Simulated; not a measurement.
CaNi2, 6 atoms in the cell. The structure is cubic, space group Fd-3m (No. 227). Conventional cell: a = 7.125 Å, b = 7.125 Å, c = 7.125 Å, α = 90.00°, β = 90.00°, γ = 90.00°. Around Ni (site symmetry -3m) lie 6 Ni at 2.52 Å. Ca (site symmetry -43m) is surrounded by 12 Ni at 2.95 Å and 4 Ca at 3.09 Å. The cell is a database's computed one.

- Program: an electronic-structure code
- Task: band structure
- Functional: LDA
- Potentials or basis: built-in PAW
- Cutoff: 420 eV (not typed: the program's choice for these potentials)
- k mesh: 7 × 7 × 7
- Occupations: fermi-dirac, width 0.05 eV
- Spin: collinear spin, ferromagnetic start
- Starting moments: [1.0, 1.0, 1.0, 1.0, 0.0, 0.0] μB
- Path: [["G", "X", "W", "K", "G", "L", "U", "W", "L", "K"], ["U", "X"]]
- Points for each segment of the path: 14

Potentials or basis: built-in PAW.

Launch:

```console
$ dft run input.yaml --threads 2 --pin off --max-ram 5120MiB --backend cpu --events-out ev --progress --plain --runs-dir out
```

Hardware: 2 threads of AMD EPYC (Zen 3), on a shared host.

Task: How long does it take, and how much memory?

Result: It took 87 s on 2 threads of AMD EPYC (Zen 3), with other jobs on the host, peak memory 0.88 GiB. Counts: scf iterations 14, plane waves 1807, k points 20, bands 61.
